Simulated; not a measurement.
A 7-atom cell of Nb2O5 (C2/m) from a materials database, relaxed with r2SCAN. Space group C2/m (No. 12), monoclinic; a = 12.895 Å, b = 3.824 Å, c = 3.983 Å, β = 90.7° in the conventional setting, 14.03 Å³ an atom. Nb is surrounded by 6 O at 1.77–2.21 Å; O is surrounded by 2 Nb at 1.77–2.21 Å; O is surrounded by 2 Nb at 1.90 Å; O is surrounded by 3 Nb at 1.99–2.20 Å.

4 runs of a PAW code on this cell differ in the functional (and in the settings that go with it). Levels are in eV from each run's valence top; v1 is the last filled band, c1 the first empty one.

Run A, mean stress -2.0 GPa (compression positive):
```
point     v5     v3     v1    c1    c2    c3
    Γ  -1.50  -1.13  -0.79  3.79  4.13  4.43
    C  -1.73  -1.09  -0.97  4.05  4.18  5.23
   Y₂  -1.37  -1.22  -0.88  3.54  4.13  4.40
   M₂  -1.62  -1.52  -0.13  4.73  6.05  6.19
```

Run B, mean stress -1.5 GPa (compression positive):
```
point     v5     v3     v1    c1    c2    c3
    Γ  -1.52  -1.15  -0.79  4.27  4.61  4.93
    C  -1.75  -1.11  -0.97  4.53  4.70  5.76
   Y₂  -1.39  -1.24  -0.89  4.01  4.62  4.89
   M₂  -1.63  -1.54  -0.13  5.24  6.60  6.75
```

Run C, mean stress -2.9 GPa (compression positive):
```
point     v5     v3     v1    c1    c2    c3
    Γ  -1.53  -1.18  -0.81  4.74  5.08  5.40
    C  -1.77  -1.13  -0.98  5.00  5.18  6.26
   Y₂  -1.40  -1.24  -0.91  4.48  5.08  5.37
   M₂  -1.64  -1.55  -0.13  5.74  7.12  7.26
```

Run D, mean stress -2.9 GPa (compression positive):
```
point     v5     v3     v1    c1    c2    c3
    Γ  -1.53  -1.18  -0.82  3.98  4.32  4.64
    C  -1.76  -1.14  -0.99  4.24  4.41  5.48
   Y₂  -1.40  -1.25  -0.92  3.72  4.32  4.61
   M₂  -1.64  -1.55  -0.13  4.97  6.33  6.47
```

Question: Match the runs to r2SCANh, HSE06, DDH-PBE0, PBE0.

Answer: A is r2SCANh, B is DDH-PBE0, C is PBE0, D is HSE06. In order of the gap: r2SCANh 3.54, HSE06 3.72, DDH-PBE0 4.01, PBE0 4.48 eV.

(Simulation; spin polarisation is off.)

Spin-orbit coupling is left out.

The program warns that its thresholds are loose for a hybrid's stress.

The meshes of the hybrids are coarse, so their gaps aren't converged to the digits shown.

Cost: 8 timed runs behind this (inputs of 7 atoms) took 11 s to 3.1 min of wall time each (median 78 s), on 2 threads of AMD EPYC 7R13 (Zen 3), plus one NVIDIA H100 GPU for 4 of the runs. Among them: PBE band structure, 11 s on 2 threads; PBE relaxation, 32 s on 2 threads; r2SCAN relaxation, 56 s on 2 threads; PBE0 single point, 59 s on one NVIDIA H100 GPU, with 2 threads; HSE06 single point, 96 s on one NVIDIA H100 GPU, with 2 threads; r2SCANh single point, 1.9 min on one NVIDIA H100 GPU, with 2 threads. This isn't a like-for-like benchmark. The hosts were shared, so the times are rough. The program was a development build.
